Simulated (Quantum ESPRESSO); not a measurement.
TiAs:

```
As Ti
1.0
     3.68019    0.00000    0.00000
    -1.84009    3.18714    0.00000
     0.00000    0.00000    6.02367
As Ti
2 2
Cartesian
  0.0000 2.1248 1.5059
  1.8401 1.0624 4.5178
  0.0000 0.0000 0.0000
  0.0000 0.0000 3.0118
```

The cell is a database's computed one.

- Program: Quantum ESPRESSO 7.5
- Task: relaxation of cell and atoms
- Functional: PBEsol
- Dispersion: D3(BJ)
- Potentials or basis: GBRV 1.5 PBEsol
- Cutoff: 612 eV
- Density cutoff: 4898 eV
- k mesh: 8 × 8 × 5
- Occupations: fermi-dirac, width 0.05 eV
- Spin: no spin polarisation

At the start: pressure -7.1 GPa; volume 17.66 Å³/atom.

Q: How do energy, volume and symmetry change on relaxing?

A: Over 10 steps the energy falls by 28.6 meV/atom and the volume is 16.56 Å³/atom (-6.2 %); space group P6_3/mmc (No. 194, to 0.05 Å).

Step by step:
```tsv
step	energy change (eV)	largest force (eV/Å)	pressure (GPa)	volume (Å³)
1	0.0000	0.0000	-7.11	70.65
2	-0.0248	0.0000	-6.19	70.06
3	-0.0956	0.0000	0.68	66.35
4	-0.0969	0.0000	0.15	66.59
5	-0.0992	0.0000	-0.36	66.80
6	-0.1048	0.0000	-1.09	67.05
7	-0.1104	0.0000	-1.25	66.98
8	-0.1139	0.0000	-0.70	66.58
9	-0.1145	0.0000	-0.17	66.31
10	-0.1146	0.0000	-0.01	66.24
```

Final structure:
```cif
data_structure
_symmetry_space_group_name_H-M 'P 1'
_symmetry_Int_Tables_number 1
_cell_length_a 3.5398
_cell_length_b 3.5398
_cell_length_c 6.1043
_cell_angle_alpha 90.000
_cell_angle_beta 90.000
_cell_angle_gamma 120.000
_cell_volume 66.24
loop_
_atom_site_label
_atom_site_type_symbol
_atom_site_fract_x
_atom_site_fract_y
_atom_site_fract_z
_atom_site_occupancy
As1 As 0.33333 0.66667 0.25000 1
As2 As 0.66667 0.33333 0.75000 1
Ti1 Ti 0.00000 0.00000 0.00000 1
Ti2 Ti 0.00000 0.00000 0.50000 1
```

Caveat: pairwise dispersion overbinds metals, which lowers pressure and volume.

Timing: the PBEsol+D3(BJ) cell relaxation behind this (4 atoms in its input) took 4.4 min of wall time on 2 MPI ranks of Arm Neoverse V1. The host was shared with other jobs.
